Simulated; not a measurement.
Input and command of a plane-wave DFT calculation:

```yaml
crystal:
  lattice:
    - [0.0, 4.5481927936, -4.5481927936]
    - [4.5481927936, 4.5481927936, 0.0]
    - [4.5481927936, 0.0, -4.5481927936]
  atoms:
    - { symbol: Tl, position: [0.5, 0.5, 0.0], spin: 0.2 }
    - { symbol: B, position: [0.4998156258, 0.0001843742, -0.0001843742] }
    - { symbol: B, position: [1.0001843742, 0.4998156258, -0.0001843742] }
    - { symbol: B, position: [1.0001843742, 0.0001843742, -0.0001843742] }
    - { symbol: B, position: [0.4998156258, 0.4998156258, 0.5001843742] }
    - { symbol: B, position: [0.4998156258, 0.0001843742, 0.5001843742] }
    - { symbol: B, position: [1.0001843742, 0.4998156258, 0.5001843742] }
    - { symbol: B, position: [1.0, 0.0, 0.5] }
    - { symbol: P, position: [0.3579427236, 0.3579427236, 0.4261718292], spin: 0.2 }
    - { symbol: P, position: [0.3739004581, 0.875366514, 0.375366514] }
    - { symbol: P, position: [0.875366514, 0.3739004581, 0.375366514] }
    - { symbol: P, position: [0.875366514, 0.875366514, 0.375366514] }
    - { symbol: P, position: [0.3579427236, 0.3579427236, 0.8579427236], spin: 0.2 }
    - { symbol: P, position: [0.3579427236, 0.9261718292, 0.8579427236], spin: 0.2 }
    - { symbol: P, position: [0.9261718292, 0.3579427236, 0.8579427236], spin: 0.2 }
    - { symbol: P, position: [0.875366514, 0.875366514, 0.8739004581] }
  host:
    lattice:
      - [0.0, 2.2740963968, 2.2740963968]
      - [2.2740963968, 0.0, 2.2740963968]
      - [2.2740963968, 2.2740963968, 0.0]
    atoms:
      - { symbol: B, position: [0.0, 0.0, 0.0] }
      - { symbol: P, position: [0.25, 0.25, 0.25] }
total_charge: 1
basis:
  ecutwfc: 420
  xc_grid: 2
kpoints:
  mp_grid: { grid: [4, 4, 4], shift: [0.0, 0.0, 0.0] }
hamiltonian:
  xc: pbe
scf:
  occupations: { method: gaussian, width: 0.01 }
output:
  forces: true
  stress: false
  eigenvalues: true
  populations: true
  charged_corrections:
    defect_position: [0.5, 0.5, 0.0]
    epsilon: [[9.2563, 0.0, 0.0], [0.0, 9.2563, 0.0], [0.0, 0.0, 9.2563]]
  write_density: true
  write_potential: true
  elf: true
  volumetric_format: npy
magnetization:
  spin_polarized: true
relax:
  adjacent_minimum: "off"
  f_tol: 0.025
  max_steps: 45
```

```bash
dft run input.yaml --threads 4 --pin off --max-ram 8192MiB --backend cpu --events-out ev --progress --plain --runs-dir out
```

Processor: Arm Neoverse N1, 4 threads, on a host shared with other jobs.

**Question.** Estimate time, memory and problem size.

**Answer.** About 47 s on 4 threads of Arm Neoverse N1, on a shared host, peak memory 0.66 GiB. It solves 53 bands at 8 k points (the mesh reduced by the symmetry that the task leaves, which can be less than the crystal's) with about 3695 plane waves, in 33 SCF iterations over 4 ionic steps.

The relaxation kept the symmetry at the defect while a level is partly filled, so a distortion that splits the level (Jahn–Teller) was held off and may lie lower. The cell is also small for a charged defect.
